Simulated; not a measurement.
TiPd:

```
CELL_PARAMETERS angstrom
2.81471 0.00000 0.00000
0.00000 2.81471 0.00000
0.00000 0.00000 3.86576
ATOMIC_POSITIONS crystal
Pd 0.50000 0.50000 0.50000
Ti 0.00000 0.00000 0.00000
```

The cell comes from a database or a generator and needn't be the stable form of this composition.

```yaml
Program: an electronic-structure code
Task: single point
Functional: PBEsol
Potentials_or_basis: all-electron LAPW, scalar-relativistic
Cutoff: 253 eV (chosen from the basis error)
Basis_error_allowed: 0.001 eV/atom
k_mesh: 9 × 9 × 7
Occupations: fermi-dirac, width 0.05 eV
Spin: no spin polarisation
```

On this cell: pressure -4.0 GPa; largest force under 0.003 eV/Å; band gap on the k mesh none (metal or under the smearing width).

The same run follows on a disturbed copy (atoms moved at random, drawn with an rms of 0.05 Å):

```
Pd Ti
1.0
     2.81471    0.00000    0.00000
     0.00000    2.81471    0.00000
     0.00000    0.00000    3.86576
Pd Ti
1 1
Direct
  0.51133 0.48917 0.50008
  0.99588 0.99251 0.01976
```

Q: What does the disturbed cell give?

A: The energy (extrapolated to zero smearing) moves by +9.9 meV/atom; pressure -3.5 GPa; largest force 0.461 eV/Å; band gap on the k mesh none (metal or under the smearing width).

Forces in eV/Å, atoms in the order of the input:
```
Pd  -0.138  0.030  0.439
Ti   0.138 -0.030 -0.439
```

Stress tensor (GPa, compression positive):
```
-3.20 -0.01 -0.26
-0.01 -3.15  0.06
-0.26  0.06 -4.17
```

Time and hardware: of two timed runs behind this (PBEsol single point; inputs of 2 atoms), the shorter took 19 s of wall time and the longer 1.8 min, on one thread of Arm Neoverse V2. Launch command: `dft run input.yaml --threads 1 --pin off --max-ram 3072MiB --backend cpu --events-out ev --progress --plain --runs-dir out`. The hosts were shared, and the program was a development build.
